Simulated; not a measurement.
# GaN (P6_3mc): further runs

Aim: see how the results for GaN move with the level of theory and the settings. Levels: r2SCAN, PBEsol, PBE, LDA. Tasks: band structure, elastic constants.

Program: an electronic-structure code. These are calculated values, not measurements. Logs are shortened: lines on timing, memory, paths and dates and some standing lists are left out, and cuts for length are marked.

**Measured values to compare with.**

“Studying electronic properties in GaN without electrical contacts using γ-γ vs e−-γ Perturbed Angular Correlations”, 2019, pmc:6823545 quotes, for a bulk crystal of GaN: band gap 3.503 ± 0.005 eV (direct).

How close the calculation comes is told below.

## Step 1: The crystal as given

The structure is hexagonal, space group P6_3mc (No. 186). Conventional cell: a = 3.180 Å, b = 3.180 Å, c = 5.166 Å, α = 90.00°, β = 90.00°, γ = 120.00°. Ga (site symmetry 3m) has 4 N at 1.94 to 1.95 Å as nearest neighbours. N (site symmetry 3m) is surrounded by 4 Ga at 1.94 to 1.95 Å.

## Step 2: Band structure, r2SCAN, spin-orbit coupling, no magnetisation

Input file input.yaml:

```yaml
crystal:
  lattice:
    - [3.18, 0.0, 0.0]
    - [-1.59, 2.753960784, 0.0]
    - [0.0, 0.0, 5.166]
  atoms:
    - { symbol: Ga, position: [0.6666666667, 0.3333333333, 0.5] }
    - { symbol: Ga, position: [0.3333333333, 0.6666666667, 0.0] }
    - { symbol: "N", position: [0.6666666667, 0.3333333333, 0.875] }
    - { symbol: "N", position: [0.3333333333, 0.6666666667, 0.375] }
hamiltonian:
  xc: r2scan
  pseudopotentials: { kind: paw_fr }
magnetization:
  noncollinear: true
  spin_orbit: true
kpoints:
  mp_grid: { grid: [7, 7, 4] }
  band_path:
    path:
      - [[0.0, 0.0, 0.0], [0.5, 0.0, 0.0], [0.3333333333, 0.3333333333, 0.0], [0.0, 0.0, 0.0], [0.0, 0.0, 0.5], [0.5, 0.0, 0.5], [0.3333333333, 0.3333333333, 0.5], [0.0, 0.0, 0.5]]
      - [[0.5, 0.0, 0.5], [0.5, 0.0, 0.0]]
      - [[0.3333333333, 0.3333333333, 0.0], [0.3333333333, 0.3333333333, 0.5]]
    npoints: 14
scf:
  occupations: { method: fermi_dirac, width: 0.05 }
  n_extra_bands: 10
output:
  forces: true
  stress: true
  eigenvalues: true
  fatbands: true
```

Potentials or basis: built-in PAW.

The run is started by

```
dft run input.yaml --threads 2 --pin off --max-ram 5632MiB --backend cpu --events-out ev --progress --plain --runs-dir out
```

The log of the run:

```text
Warning: RAYON_NUM_THREADS=2 ignored (pool sized by the plan → 2); use --threads N
scf.n_extra_bands = 10 over 36 filled bands (N_el = 36.0): the run solves 46 bands
Engine: dft, x86_64-unknown-linux-gnu
Pseudopotentials: kind: paw_fr
Pseudopotential: Ga, paw_fr, valence charge 13, recommended cutoff 500 eV (meta_gga), Ga.paw#standard-fr
Pseudopotential: N, paw_fr, valence charge 5, recommended cutoff 500 eV (meta_gga), N.paw#standard-fr
Functional definition: r2SCAN
  parameter k0 = 0.174
  parameter k1 = 0.065
  parameter a1 = 4.9479
  exchange = r2scan_x(k0 = k0, k1 = k1, a1 = a1)
  correlation = r2scan_c
non-collinear run that drives no moment, with spin-orbit: no starting moment large enough to seed its density (crystal.atoms[].spin), no starting occupations that ask for one, no magnetisation constraint and no magnetic field, so the semilocal B_xc is pinned to zero
Crystal: 4 atoms, lattice volume = 45.242 Å³
Basis set: ecut = 500 eV, 1129 PW (Γ), exchange–correlation on 96×96×160 points (64 copies of the dense FFT grid, shifted against one another)
Bands: 46, of which v1, the nominal top of the filled ones, is band 36 counted from 1 (35 counted from 0)
Symmetry: 12 space group operations + 12 with time reversal
Magnetic group: BNS 186.204 (UNI 1434), of the structure as read, at distance tolerance 3.6e-5 Å
k-points: 24 of 196 (time reversal used)
Projection manifold: j_resolved (fully-relativistic pseudo-atomic orbitals)
Non-local potential: Ga, projectors of the file, l = 0: 2, l = 1: 4, l = 2: 6, l = 3: 2
Non-local potential: N, projectors of the file, l = 0: 2, l = 1: 4, l = 2: 2
PAW form: soft (Blöchl's): semilocal exchange-correlation on the pseudo side does not see the compensation charge
PAW frozen core: Ga, regenerated for the run's functional (the file was generated under x = pbe(κ = 0.804, μ = 0.2195149727645171), c = pbe(β = 0.06672455060314922))
PAW frozen core: N, regenerated for the run's functional (the file was generated under x = pbe(κ = 0.804, μ = 0.2195149727645171), c = pbe(β = 0.06672455060314922))
PAW one-centre angular grid: Ga, 590 points (default); XC on 224 Gauss nodes
PAW one-centre angular grid: N, 302 points (default); XC on 160 Gauss nodes
Initial density: superposition of atomic densities (chi_scale 0.1, normalization cell, long waves kept (reshape's long-wave potential 0.00 eV rms))
Initial wavefunctions: pseudopotential atomic-orbital guess
Functional: x = r2scan, c = r2scan; τ floored in thin density (d = 2e-4 eV/Å³)
SCF iter   1: F=—  HF=-8348.704213 eV  |F-HF|=—  |Δ(HF+E_count)|=         —  Δρ=1.08e-1  dr2=4.76e0  dr2_τ=1.55e-1  dr2_m=0.00e0 (ungated)  ethr=3.10e-3  |M|=0.00e0 ∫|m|=0.00e0 μB  |m|>n=0.0e0 m-floor=0.0e0 τ_xc=0.0e0  β_m=0.30  ⟨swp⟩=5.8  Hψ=4714  notcnv=0  defer=7
preconditioner: auto → Resta (q_TF=auto, 2.626 Å⁻¹)  ε∞=4.2  [insulator: Δε(μ)=2.925 eV  Ē_g=18.598 eV  σ=0.050 eV  W_gap=1.00  n_scr=22 (ndim 8)  ℏωp=33.1 eV  f_vac=0.000  D(μ)=0.00/eV (n_scr^D=0)  ε∞_Penn≈4.2]
spin=Noncollinear: Resta preconditioning applied to the charge; magnetization (m_x, m_y, m_z) channels mix plain (no charge-response kernel on spin).
SCF iter   2: F=—  HF=-8347.904682 eV  |F-HF|=—  |Δ(HF+E_count)|=   8.00e-1  Δρ=6.62e-2  dr2=1.62e0  dr2_τ=8.22e-3  dr2_m=0.00e0 (ungated)  ethr=3.10e-3  |M|=0.00e0 ∫|m|=0.00e0 μB  |m|>n=0.0e0 m-floor=0.0e0 τ_xc=0.0e0  β_m=0.50  ⟨swp⟩=2.1  Hψ=2232  notcnv=0  defer=100
SCF iter   3: F=—  HF=-8347.775827 eV  |F-HF|=—  |Δ(HF+E_count)|=   1.29e-1  Δρ=2.06e-2  dr2=1.25e-1  dr2_τ=1.75e-3  dr2_m=0.00e0 (ungated)  ethr=3.10e-3  |M|=0.00e0 ∫|m|=0.00e0 μB  |m|>n=0.0e0 m-floor=0.0e0 τ_xc=0.0e0  β_m=0.70  ⟨swp⟩=2.1  Hψ=1502  notcnv=0  defer=100
SCF iter   4: F=—  HF=-8347.782649 eV  |F-HF|=—  |Δ(HF+E_count)|=   6.82e-3  Δρ=4.07e-3  dr2=5.18e-3  dr2_τ=1.26e-4  dr2_m=0.00e0 (ungated)  ethr=3.46e-4  |M|=0.00e0 ∫|m|=0.00e0 μB  |m|>n=0.0e0 m-floor=0.0e0 τ_xc=0.0e0  β_m=0.85  ⟨swp⟩=3.1  Hψ=2112  notcnv=0  defer=98
SCF iter   5: F=—  HF=-8347.783954 eV  |F-HF|=—  |Δ(HF+E_count)|=   1.31e-3  Δρ=1.78e-3  dr2=8.83e-4  dr2_τ=1.24e-5  dr2_m=0.00e0 (ungated)  ethr=1.44e-5  |M|=0.00e0 ∫|m|=0.00e0 μB  |m|>n=0.0e0 m-floor=0.0e0 τ_xc=0.0e0  β_m=0.70  ⟨swp⟩=2.0  Hψ=1922  notcnv=0  defer=98
SCF iter   6: F=—  HF=-8347.783342 eV  |F-HF|=—  |Δ(HF+E_count)|=   6.12e-4  Δρ=5.14e-4  dr2=9.47e-5  dr2_τ=1.68e-6  dr2_m=0.00e0 (ungated)  ethr=2.45e-6  |M|=0.00e0 ∫|m|=0.00e0 μB  |m|>n=0.0e0 m-floor=0.0e0 τ_xc=0.0e0  β_m=0.81  ⟨swp⟩=2.0  Hψ=1860  notcnv=0  defer=98
SCF iter   7: F=—  HF=-8347.783344 eV  |F-HF|=—  |Δ(HF+E_count)|=   2.21e-6  Δρ=7.36e-5  dr2=1.72e-6  dr2_τ=1.03e-8  dr2_m=0.00e0 (ungated)  ethr=2.63e-7  |M|=0.00e0 ∫|m|=0.00e0 μB  |m|>n=0.0e0 m-floor=0.0e0 τ_xc=0.0e0  β_m=0.91  ⟨swp⟩=2.0  Hψ=1905  notcnv=0  defer=98
SCF iter   8: F=-8347.783346 eV  HF=-8347.783346 eV  |F-HF|=1.79e-8  |Δ(HF+E_count)|=   1.95e-6  Δρ=1.41e-5  dr2=8.16e-8  dr2_τ=5.31e-10  dr2_m=0.00e0 (ungated)  ethr=2.78e-10  |M|=0.00e0 ∫|m|=0.00e0 μB  |m|>n=0.0e0 m-floor=0.0e0 τ_xc=0.0e0  ⟨swp⟩=8.7  Hψ=5183  notcnv=0
SCF 1 converged in 8 iterations: F = -8347.783346 eV  dr2 = 8.16e-8
NSCF: frozen V_eff on 129 k-points
SCF converged after 8 iterations
Magnetization: |M| = 0.0000 μB,  M = (+0.0000, +0.0000, +0.0000) μB
Absolute magnetization: 0.0000 μB (∫|m|)
  site 0: m = (+0.0000, +0.0000, +0.0000) μB, |m| = 0.0000 μB  (R = 0.80 Å)
  site 1: m = (+0.0000, +0.0000, +0.0000) μB, |m| = 0.0000 μB  (R = 0.80 Å)
  site 2: m = (+0.0000, +0.0000, +0.0000) μB, |m| = 0.0000 μB  (R = 0.80 Å)
  site 3: m = (+0.0000, +0.0000, +0.0000) μB, |m| = 0.0000 μB  (R = 0.80 Å)
Free energy (F): -8347.783346 eV
Harris-Foulkes:  -8347.783346 eV  (|F-HF|=1.79e-8)
Internal energy: -8347.783346 eV  (E = F + TS)
E sigma→0 (E₀):  -8347.783346 eV
Fermi energy:    10.791576 eV
--- Per-component energies (eV) ---
  E_band       = -27.027167
  E_kinetic    = 494.867662
  E_local      = -3895.558106  (includes V_loc(G=0)·N_el)
  E_nonlocal   = 953.218557
  E_hartree    = 1798.678943
  E_xc         = -243.733554
  E_vxc        = -287.513593  (∫ρ·V_xc dr)
  E_paw        = -4270.092209  (= ΣΔE_a)
  E_vpaw       = -905.074477  (= ΣTr[D̂ρ^β])
  E_aug_tail   = -0.000041  (compensation charges beyond the density's cutoff)
  E_vtau       = 15.690462  (kinetic-family band-sum trace: ∫τ·v_τ [+ j·A + Jᵃ·Aᵃ] dr)
  E_ewald      = -3183.826728
  E_core_change = -1.337869  (= ΣΔE_core)
  E_smearing   = -0.000000  (= −TS)
  E_closure    = -0.000000  (closes the sum)
  Σ components = -8347.783346   (vs F -8347.783346, Δ=0.00e0)
--- Forces (eV/Å), atoms counted from 1 ---
  atom   1  Ga     0.00000000    -0.00000000    -0.14155955
  atom   2  Ga     0.00000000     0.00000000    -0.14155955
  atom   3  N      0.00000000    -0.00000000     0.14155626
  atom   4  N      0.00000000     0.00000000     0.14155626
  max |Σ_I F_I| component: 6.58e-6 eV/Å
--- Stress (GPa, compression-positive) ---
        0.374481       0.000000      -0.000000
        0.000000       0.374481       0.000000
       -0.000000       0.000000       2.390373
  P = ⅓ Tr σ = 1.0464 GPa (10.464 kbar)
--- Band table (eV; the first three rows and the last of 24) ---
  k-point 0: bands = ["-7.2883", "-7.2883", "-6.2935", "-6.2935", "-4.5101", "-4.5101", "-4.5028", "-4.5028", "-4.4584", "-4.4584", "-4.1404", "-4.1404", "-4.1127", "-4.1127", "-3.9903", "-3.9903", "-3.9376", "-3.9376", "-3.9191", "-3.9191", "-3.7860", "-3.7860", "-2.7512", "-2.7512", "2.3143", "2.3143", "8.4701", "8.4701", "8.4942", "8.4942", "9.5164", "9.5164", "9.5733", "9.5733", "9.5781", "9.5781", "11.9590", "11.9590", "14.4335", "14.4335", "19.5831", "19.5831", "20.0627", "20.0627", "20.2738", "20.2738"]
  k-point 1: bands = ["-7.1098", "-7.1098", "-6.3882", "-6.3882", "-4.5052", "-4.5052", "-4.4686", "-4.4686", "-4.4587", "-4.4587", "-4.1644", "-4.1644", "-4.1210", "-4.1210", "-3.9849", "-3.9849", "-3.9177", "-3.9177", "-3.8974", "-3.8974", "-3.8035", "-3.8035", "-3.2544", "-3.2544", "3.3838", "3.3838", "8.0158", "8.0158", "8.6243", "8.6243", "8.6467", "8.6467", "9.4040", "9.4040", "9.4133", "9.4133", "13.1576", "13.1576", "14.5346", "14.5346", "19.1663", "19.1663", "19.8803", "19.8803", "20.2168", "20.2168"]
  k-point 2: bands = ["-6.7055", "-6.7055", "-6.7055", "-6.7055", "-4.4896", "-4.4896", "-4.4896", "-4.4896", "-4.3036", "-4.3036", "-4.3036", "-4.3036", "-4.0373", "-4.0373", "-4.0373", "-4.0373", "-3.8484", "-3.8484", "-3.8484", "-3.8484", "-3.8073", "-3.8073", "-3.8073", "-3.8073", "5.6204", "5.6204", "5.6204", "5.6204", "9.0068", "9.0068", "9.0068", "9.0068", "9.0237", "9.0237", "9.0237", "9.0237", "14.3766", "14.3766", "14.3766", "14.3766", "18.8201", "18.8201", "18.8201", "18.8201", "20.6245", "20.6245"]
  k-point 23: bands = ["-6.1477", "-6.1477", "-6.1027", "-6.1027", "-4.4253", "-4.4253", "-4.3390", "-4.3390", "-4.2482", "-4.2482", "-4.1074", "-4.1074", "-3.9770", "-3.9770", "-3.9158", "-3.9158", "-3.8530", "-3.8530", "-3.8202", "-3.8202", "-2.5179", "-2.5179", "-2.4179", "-2.4179", "3.3082", "3.3082", "3.3150", "3.3150", "5.5574", "5.5574", "5.6040", "5.6040", "7.9634", "7.9634", "7.9754", "7.9754", "16.2720", "16.2720", "16.2978", "16.2978", "17.8934", "17.8934", "17.9265", "17.9265", "19.3692", "19.3692"]
```

Wall time 97 s (2 threads of Intel Xeon at 2.50GHz (Skylake/Cascade Lake), shared host); peak memory 0.7 GiB.

What came out:

- Free energy: -8347.7833 eV
- Pressure: 1.0 GPa
- Largest force: 0.142 eV/Å
- Band gap on the k mesh: 2.38 eV, direct
- Band gap along the path: 2.38 eV, direct

Forces in eV/Å, atoms in the order of the input:
```
Ga   0.000  0.000 -0.142
Ga   0.000  0.000 -0.142
N    0.000  0.000  0.142
N    0.000  0.000  0.142
```

Stress tensor (GPa, compression positive):
```
0.37 0.00 0.00
0.00 0.37 0.00
0.00 0.00 2.39
```

Levels at the corners of the path, in eV from the valence-band top:
```csv
point,band 32,band 33,band 34,band 35,band 36,band 37,band 38,band 39,band 40,band 41
Γ,-0.06,0.00,0.00,0.00,0.00,2.38,2.38,4.86,4.86,10.01
M,-2.87,-2.30,-2.30,-1.02,-1.02,5.59,5.59,6.16,6.16,6.58
K,-3.10,-3.10,-3.08,-2.79,-2.79,5.56,5.56,8.59,8.59,8.60
Γ,-0.06,0.00,0.00,0.00,0.00,2.38,2.38,4.86,4.86,10.01
A,-0.57,-0.55,-0.55,-0.55,-0.55,4.80,4.80,4.80,4.80,9.24
L,-2.03,-1.98,-1.98,-1.98,-1.98,4.91,4.91,4.91,4.91,8.49
H,-4.30,-1.56,-1.56,-1.55,-1.55,7.07,7.07,7.10,7.10,7.86
A,-0.57,-0.55,-0.55,-0.55,-0.55,4.80,4.80,4.80,4.80,9.24
L,-2.03,-1.98,-1.98,-1.98,-1.98,4.91,4.91,4.91,4.91,8.49
M,-2.87,-2.30,-2.30,-1.02,-1.02,5.59,5.59,6.16,6.16,6.58
K,-3.10,-3.10,-3.08,-2.79,-2.79,5.56,5.56,8.59,8.59,8.60
H,-4.30,-1.56,-1.56,-1.55,-1.55,7.07,7.07,7.10,7.10,7.86
```

Caveat: the PAW data sets come from PBE, with cores solved anew for the run's functional, which leaves a small shift of forces and pressure.

## Step 3: Elastic constants, PBEsol

Input file input.yaml:

```yaml
crystal:
  lattice:
    - [3.18, 0.0, 0.0]
    - [-1.59, 2.753960784, 0.0]
    - [0.0, 0.0, 5.166]
  atoms:
    - { symbol: Ga, position: [0.6666666667, 0.3333333333, 0.5] }
    - { symbol: Ga, position: [0.3333333333, 0.6666666667, 0.0] }
    - { symbol: "N", position: [0.6666666667, 0.3333333333, 0.875] }
    - { symbol: "N", position: [0.3333333333, 0.6666666667, 0.375] }
hamiltonian:
  xc: pbesol
  pseudopotentials: { kind: paw }
kpoints:
  mp_grid: { grid: [7, 7, 4] }
scf:
  occupations: { method: fixed }
output:
  forces: true
  stress: true
elastic:
  mode: clamped_ion
  stencil: two_point
```

Potentials or basis: built-in PAW.

The run is started by

```
dft run input.yaml --threads 2 --pin off --max-ram 5632MiB --backend cpu --events-out ev --progress --plain --runs-dir out
```

Wall time 32 s (2 threads of Intel Xeon at 2.50GHz (Skylake/Cascade Lake), shared host); peak memory 0.4 GiB.

Results (log left out):

```
Free energy            : -8245.6903 eV
Pressure               : 1.0 GPa
Largest force          : 0.133 eV/Å
Band gap on the k mesh : 1.91 eV, direct
Voigt bulk modulus     : 193 GPa
```

Forces in eV/Å, atoms in the order of the input:
```
Ga   0.000  0.000 -0.133
Ga   0.000  0.000 -0.133
N    0.000  0.000  0.133
N    0.000  0.000  0.133
```

Stress tensor (GPa, compression positive):
```
0.32 0.00 0.00
0.00 0.32 0.00
0.00 0.00 2.40
```

Levels at points of the mesh, in eV from the valence-band top:
| k point | band 16 | band 17 | band 18 | band 19 | band 20 | band 21 |
| --- | --- | --- | --- | --- | --- | --- |
| (0.00, 0.00, 0.00) | -0.06 | 0.00 | 0.00 | 1.91 | 4.22 | 9.15 |
| (0.00, 0.00, -0.50) | -0.55 | -0.55 | -0.55 | 4.22 | 4.22 | 8.43 |

Elastic tensor in Voigt notation (GPa, ions clamped, in the Cartesian axes of the cell as first typed):
```
407 101  62   0   0   0
101 407  62   0   0   0
 64  64 468   0   0   0
  0   0   0 108   0   0
  0   0   0   0 108   0
  0   0   0   0   0 153
```

Caveat: odd divisions of the mesh miss points on the zone boundary, where band edges often lie, so the gap on the mesh can be too wide; the pressure holds a Pulay correction of +0.5 GPa for the finite cutoff; the PAW data sets come from PBE, with cores solved anew for the run's functional, which leaves a small shift of forces and pressure.

[end of part 1 of 2]
